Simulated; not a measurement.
Input and command of a plane-wave DFT calculation:

```yaml
crystal:
  lattice:
    - [0.0, 4.0618619353, 4.0618619353]
    - [4.0618619353, 0.0, 4.0618619353]
    - [4.0618619353, 4.0618619353, 0.0]
  atoms:
    - { symbol: K, position: [0.25, 0.25, 0.25] }
    - { symbol: K, position: [0.75, 0.75, 0.75] }
    - { symbol: Na, position: [0.5, 0.5, 0.5] }
    - { symbol: Al, position: [0.0, 0.0, 0.0] }
    - { symbol: H, position: [0.2188627535, 0.7811372465, 0.2188627535] }
    - { symbol: H, position: [0.2188627535, 0.7811372465, 0.7811372465] }
    - { symbol: H, position: [0.7811372465, 0.2188627535, 0.7811372465] }
    - { symbol: H, position: [0.7811372465, 0.2188627535, 0.2188627535] }
    - { symbol: H, position: [0.7811372465, 0.7811372465, 0.2188627535] }
    - { symbol: H, position: [0.2188627535, 0.2188627535, 0.7811372465] }
basis:
  ecutwfc: 420
kpoints:
  mp_grid: { grid: [6, 6, 6] }
hamiltonian:
  xc: pbe
  dispersion: d3bj
scf:
  occupations: { method: gaussian, width: 0.02 }
output:
  forces: true
  stress: true
  eigenvalues: true
relax:
  adjacent_minimum: "off"
  f_tol: 0.005
  max_steps: 50
  cell: { stress_tol: 0.05 }
```

```bash
dft run input.yaml --threads 2 --pin off --max-ram 5120MiB --backend cpu --events-out ev --progress --plain --runs-dir out
```

Processor: Arm Neoverse V1, 2 threads, on a host shared with other jobs.

Q: Estimate time, memory and problem size.

A: About 9.5 s on 2 threads of Arm Neoverse V1, on a shared host, peak memory 0.41 GiB. It solves 28 bands at 16 k points (the mesh reduced by the symmetry that the task leaves, which can be less than the crystal's) with about 2445 plane waves (on the last cell), in 25 SCF iterations over 5 ionic steps.
